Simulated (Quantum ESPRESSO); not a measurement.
The system is ZnO (zincite).

```
Zn O
1.0
     3.24931    0.00000    0.00000
    -1.62465    2.81398    0.00000
     0.00000    0.00000    5.20571
Zn O
2 2
Direct
  0.66667 0.33333 0.00000
  0.33333 0.66667 0.50000
  0.33333 0.66667 0.87901
  0.66667 0.33333 0.37901
```

Base run:

- Program: Quantum ESPRESSO 7.5
- Functional: LDA
- Potentials or basis: PseudoDojo 0.4.1 SR LDA standard
- Cutoff: 1143 eV
- Density cutoff: 4572 eV
- k mesh: 9 × 9 × 5
- Occupations: fermi-dirac, width 0.05 eV
- Spin: no spin polarisation

Its results: band gap on the k mesh 0.79 eV, direct; largest force 0.054 eV/Å.

Problem. The run is repeated on the same cell with these changes: potentials or basis from PseudoDojo 0.4.1 SR LDA standard to JTH 2.0 LDA; cutoff from 1143 eV to 490 eV; density cutoff from 4572 eV to 2939 eV; valence electrons from 52 to 36. What comes out?

Solution. Band gap on the k mesh 0.72 eV, direct; largest force 0.051 eV/Å.

Caveats: the cutoff lies well under what these potentials need, so the values aren't converged (some runs); the Wannier minimisation didn't converge (some runs).

Not every run made on this cell is shown here.

Time and hardware: of two timed runs behind this (inputs of 4 atoms), the shorter took 98 s of wall time and the longer 2.4 min, on one thread of Arm Neoverse V1 or Intel Xeon at 2.3 GHz. Of these: LDA band structure, 2.4 min. The hosts were shared, so the times are rough.
